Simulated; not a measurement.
GaAs under changes of volume

One of the cells (19.367 Å³/atom); the others are scaled copies at fixed shape and fractional positions:

```xyz
2
Lattice="-2.4781 2.6317 1.4848 2.4781 -2.6317 1.4848 2.4781 2.6317 -1.4848" Properties=species:S:1:pos:R:3 pbc="T T T"
As    0.0000    0.0000    2.8284
Ga    0.0000    2.6317    0.3031
```

Measurements of this composition are mostly on another form, of space group No. 216.

- Program: an electronic-structure code
- Functional: HSE06
- Potentials or basis: built-in PAW
- Cutoff: 420 eV (not typed: the program's choice for these potentials)
- k mesh: 6 × 6 × 6
- Occupations: fermi-dirac, width 0.05 eV
- Spin: no spin polarisation

```csv
volume (Å³/atom),energy over the lowest point (meV/atom),pressure (GPa),largest force (eV/Å)
18.205,4.24,2.7,0.005
18.592,0.03,0.9,0.013
18.979,0.00,-0.7,0.021
19.367,3.57,-2.1,0.027
19.754,?,?,?
20.141,19.72,-4.5,0.037
20.529,31.62,-5.4,0.041
```

Problem. What does the run at 19.754 Å³/atom give?

Solution. Energy over the lowest point 10.29 meV/atom; pressure -3.4 GPa; largest force 0.032 eV/Å.

Worked out: A Birch-Murnaghan fit of order 3 (a polynomial in V^(-2/3)) to the other rows has its minimum at 18.79 Å³/atom with B0 = V·E''(V) = 77 GPa and B' = 5.6 at fixed shape and positions, which overstates the stiffness. It gives 10.27 meV/atom at 19.754 Å³/atom, against the run's 10.29, and -dE/dV = -3.4 GPa, against -3.4.

Energies are extrapolated to zero smearing.

Caveats: all runs use coarse meshes; the PAW data sets come from PBE, with cores solved anew for the run's functional, which leaves a small shift of forces and pressure; the thresholds are loose for stress.

Timing: 7 timed runs behind this (HSE06 single point; inputs of 2 atoms) took 20 to 37 s of wall time each (median 26 s), on one NVIDIA H100 GPU, with 2 threads of AMD EPYC 7R13 (Zen 3). The hosts were shared, and the program was a development build.
